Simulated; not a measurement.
Clean, relaxed (100) surface of YSi2, space group P6/mmm (No. 191) (top face towards +c; atoms held fixed, by place in the list: 1, 2, 3, 4):

```xyz
9
Lattice="4.0625 0.0000 0.0000 0.0000 3.9024 0.0000 0.0000 0.0000 26.3819" Properties=species:S:1:pos:R:3 pbc="T T T"
Si    0.0000    1.9512    8.5000
Y     2.0312    0.0000    9.6727
Si    0.0000    1.9512   10.8455
Si    2.0312    1.9512   12.0182
Y     0.0000    0.0000   13.1795
Si    2.0312    1.9512   14.3337
Si    0.0000    1.9512   15.5376
Y     2.0312    0.0000   16.6460
Si    0.0000    1.9512   17.8078
```

Computed with an electronic-structure code, DFT PBEsol, scalar-relativistic, plane waves, PAW. Cutoff 420 eV; k points 7×8×1 on the computed 9-atom cell (Γ-centred); Gaussian smearing, width 0.10 eV; no spin polarisation. The cell repeats along c with a dipole correction in the vacuum.

E_ads counts from the clean slab and the free adsorbate (spin-polarised where it has unpaired electrons); negative means bound. With the adsorbate the cell is lengthened along c to keep the vacuum.

(1) Si (atom) is put on the top face (one adsorbate per 15.9 Å²) at each of these sites and relaxed. Order them from strongest to weakest binding.
A. bridge (Si-Si) at (0.00, 0.00)
B. top (Si) at (0.00, 0.50)
C. hollow (over Y) at (0.50, 0.00)

Each end is the local minimum or symmetric point that its start leads to.

The adsorbed runs have no spin polarisation, so weakly bound open-shell ends lie too high.

## Answers

(1) A (-4.67 eV), C (-3.50 eV), B (-2.92 eV).

Wall-clock times, where recorded: PBEsol cell relaxation (3 atoms), 43 s on one thread of Arm Neoverse N1; PBEsol relaxation (4 runs, 9 to 10 atoms), 1.9 to 3.4 min each on one thread (processor not recorded); PBEsol single point, 2.8 min on one thread (processor not recorded). This isn't a like-for-like benchmark. Some hosts were shared, so the times are rough. The program was a development build.
